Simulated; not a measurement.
**Mn3Ge (Pm-3m): electronic heat capacity from the density of states**

The calculation used DFT PBE, scalar-relativistic, plane waves, PAW.

Plane waves to 420 eV, a k mesh through Γ of 12×12×12 on the computed 4-atom cell and Gaussian smearing (0.10 eV); collinear spin from starting moments 1.94 1.94 1.94 -0.11 μB.

Relaxed cell: Pm-3m, a = 3.647 Å, b = 3.647 Å, c = 3.647 Å, α = 90.00°, β = 90.00°, γ = 90.00°, 4 atoms in the primitive cell. Whether it is the stable form of this composition wasn't checked.

The density of states at the Fermi level is 4.968 states/eV in the cell of 4 atoms (1 formula unit; both spins, tetrahedra on a 18×18×18 mesh). The run ends with a moment of 5.27 μB a cell (largest on a site 1.76 μB), and the figure is for this state; a paramagnetic sample can have a quite different one. Another magnetic order, if the compound takes it, can change N(E_F) and the shape of the cell a good deal.

Problem. What Sommerfeld coefficient does this give?

Solution. Per formula unit N(E_F) = 4.968 states/eV. γ = (π²/3) k_B² N(E_F) N_A = 2.357 mJ/(mol K²) per state/eV, so γ = 11.7 mJ/(mol K²), a mole of formula units. This is the bare band result: a measured γ of the same phase and magnetic order is as a rule larger by a factor 1 + λ from phonons and spin fluctuations. N(E_F) at one energy is sensitive to the mesh where the density of states has sharp peaks.

The run saw a state lower than the one given here. Only parallel moments were tried here.

Only this magnetic start was tried.

Cost: 1 run of about 1.2 core-minutes, on Arm Neoverse V2 (shared hosts).